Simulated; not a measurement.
SrMn2As2:

```
Sr As Mn
1.0
     4.07631    0.00000    0.00000
    -2.03815    3.53019    0.00000
     0.00000    0.00000    7.35147
Sr As Mn
1 2 2
Direct
  0.00000 0.00000 0.00000
  0.33333 0.66667 0.28204
  0.66667 0.33333 0.71796
  0.33333 0.66667 0.61232
  0.66667 0.33333 0.38768
```

The cell is a database's computed one.

Base run:

| Property | Result |
| --- | --- |
| Program | unnamed code |
| Functional | PBEsol |
| Potentials or basis | built-in PAW |
| Cutoff | 420 eV (not typed: the program's choice for these potentials) |
| k mesh | 6 × 6 × 3 |
| Occupations | fermi-dirac, width 0.05 eV |
| Spin | collinear spin, ferromagnetic start |
| Starting moments | [0.0, 0.0, 0.0, 2.0, 2.0] μB |
| Fixed moment | 4 μB |

Its results: pressure -8.0 GPa; site moments Sr -0.04; As -0.11; Mn +2.11 μB; largest force 0.788 eV/Å.

Problem. The run is repeated on the same cell with these changes: fixed moment from 4 μB to 10 μB; moments at the start from [0.0, 0.0, 0.0, 2.0, 2.0] to [0.0, 0.0, 0.0, 5.0, 5.0]. What comes out?

Solution. Pressure 9.1 GPa; site moments Sr +0.15; As +0.09; Mn +3.94 μB; largest force 1.386 eV/Å.

Caveats: the total moment is fixed, so each spin has its own Fermi level; only a ferromagnetic start was run, and an antiferromagnetic order may lie lower in energy; the PAW data sets come from PBE, with cores solved anew for the run's functional, which leaves a small shift of forces and pressure; the thresholds are loose for stress; forces of over 1 eV/Å show positions far from the minimum, so gaps and moduli don't describe the material at rest (some runs).

Timing: of two timed runs behind this (PBEsol single point; inputs of 5 atoms), the shorter took 10 s of wall time and the longer 14 s, on one thread of Intel Xeon at 2.3 GHz. Launch command: `dft run input.yaml --threads 1 --pin off --max-ram 3584MiB --backend cpu --events-out ev --progress --plain --runs-dir out`. The hosts were shared with other jobs. The program was a development build.
